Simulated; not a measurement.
Crystal: CrTe2.

```xyz
3
Lattice="3.8633 0.0000 0.0000 -1.9316 3.3457 0.0000 0.0000 0.0000 6.1996" Properties=species:S:1:pos:R:3 pbc="T T T"
Te    1.9316    1.1152    4.6365
Te    0.0000    2.2305    1.5631
Cr    0.0000    0.0000    3.0998
```

The cell is a database's computed one.

Alike in all runs: program unnamed; functional PBE; potentials or basis built-in PAW; cutoff 420 eV (not typed: the program's choice for these potentials); k mesh 8 × 8 × 5; occupations fermi-dirac, width 0.05 eV.

Starts and where they ended:

```tsv
start	free energy over the lowest (meV/atom)	net moment (μB)	site or absolute moments (μB)	gap
no spin polarisation	309.8	-	-	none (metal or under the smearing width)
collinear spin, random start of up to 2.91 μB	0.0	-2.52	Te +0.14; Cr -2.74	none (metal or under the smearing width)
collinear spin, ferromagnetic start of up to 3 μB	0.0	2.52	Te -0.14; Cr +2.74	none (metal or under the smearing width)
```

Allowing spin polarisation gains 310 meV/atom. A still lower state may exist.

Caveats: a cell with one magnetic atom can't hold antiferromagnetic order, which such compounds often take (some runs).

Time and hardware: 3 timed runs behind this (PBE single point; inputs of 3 atoms) needed 2.4 to 10 s of wall time each, on 2 threads of Arm Neoverse V1. Launch command: `dft run input.yaml --threads 2 --pin off --max-ram 5632MiB --backend cpu --events-out ev --progress --plain --runs-dir out`. The hosts were shared with other jobs. The program was a development build.
